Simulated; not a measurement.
Relaxed bulk Ta2C:

```
CELL_PARAMETERS angstrom
3.12226 0.00000 0.00000
-1.56113 2.70396 0.00000
0.00000 0.00000 4.96103
ATOMIC_POSITIONS crystal
Ta 0.33333 0.66667 0.25270
Ta 0.66667 0.33333 0.74730
C 0.00000 0.00000 0.00000
```

Miller indices refer to the conventional cell of P-3m1 (No. 164), a = 3.122 Å, b = 3.122 Å, c = 4.961 Å, α = 90.00°, β = 90.00°, γ = 120.00°.

Consider the (001) slab of 7 planes, 9.9 Å thick with 15 Å of vacuum as cut; outer planes C (top) and C (bottom), all atoms relaxed.

The calculation used DFT PBE, scalar-relativistic, plane waves, PAW. Cutoff 420 eV; k points 12×12×1 on the computed 7-atom cell (Γ-centred); Gaussian smearing, width 0.10 eV; no spin polarisation. The cell repeats along c with a dipole correction in the vacuum.

The slab isn't stoichiometric (Ta4C3), so its surface energy depends on the chemical potentials; it is given with the excess atoms taken from the element's standard state, a limit at which the compound may itself be unstable, so the figure can be too low.

Q: Estimate the surface energy with the excess atoms taken from the elements.

A: 5.01 J/m².

Q: Estimate the work function.

A: 6.36 eV.

Q: The top two planes lie 1.254 Å apart in the bulk. How does relaxation change this?

A: The spacing becomes 0.881 Å (-29.7 %).

Spin-orbit coupling is left out, which matters for the bands of heavy elements.

Cost: 6 of the runs behind this took 2.5 s to 3.7 min of wall time each (median 14 s), on one thread of various Arm Neoverse and Intel Xeon processors (where recorded). Of these: PBE single point (2 runs, 3 to 7 atoms), 3.5 to 22 s each; PBE cell relaxation (3 atoms), 67 s; PBE relaxation (7 atoms), 3.7 min. The times give a sense of scale, and aren't a controlled comparison. Some hosts were shared with other jobs. The program was a development build.
